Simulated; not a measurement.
## Convergence of InCl with the k-point mesh

Level of theory: DFT r2SCAN, scalar-relativistic, plane waves, PAW.

```
CELL_PARAMETERS angstrom
2.16344 -6.10764 0.00000
2.16344 6.10764 0.00000
0.00000 0.00000 4.43370
ATOMIC_POSITIONS crystal
In 0.39030 0.60970 0.75000
In 0.60970 0.39030 0.25000
Cl 0.84043 0.15957 0.25000
Cl 0.15957 0.84043 0.75000
```

```json
{
 "plane-wave cutoff": "500 eV",
 "occupation rule": "Gaussian smearing, 0.02 eV",
 "spin treatment": "unpolarised"
}
```

The atoms are held and the k-point mesh is swept. Energies are extrapolated to zero smearing and count from the reference run, 10×10×10. The cell isn't necessarily relaxed at this level. The meshes are Γ-centred. Pressure is positive in compression.

Tried: 1×1×1, 2×2×2, 4×4×4, 6×6×4, 6×6×6, 8×8×6, 8×8×8, 10×10×10. From which k-point mesh on does the energy per atom stay within 100, 10 and 1 meV of the reference?

2×2×2 for 100 meV, 4×4×4 for 10 meV, 4×4×4 for 1 meV. The reference itself isn't shown to be converged. At 4×4×4, where the energy is within 10 meV, force components already agree to within 0.008 eV/Å, where the largest force is 0.034 eV/Å.

```csv
mesh,ΔE (meV/atom),P (GPa),largest change of a force component (eV/Å),gap on mesh (eV),irreducible points
1×1×1,-268,-1.36,1.842,4.686,1
2×2×2,15.3,0.16,0.180,1.809,6
4×4×4,0.17,0.03,0.008,1.569,21
6×6×4,0.01,0.02,0.008,1.614,39
6×6×6,0.07,0.01,0.001,1.351,52
8×8×6,0.06,0.01,0.001,1.332,84
8×8×8,0.00,0.01,0.000,1.374,105
10×10×10,0.00,0.01,0.000,1.411,186
```

Time and hardware: 8 timed runs behind this (r2SCAN single point; inputs of 4 atoms) took 4 to 57 s of wall time each (median 16 s), on 2 threads (processor not recorded). The program was a development build.
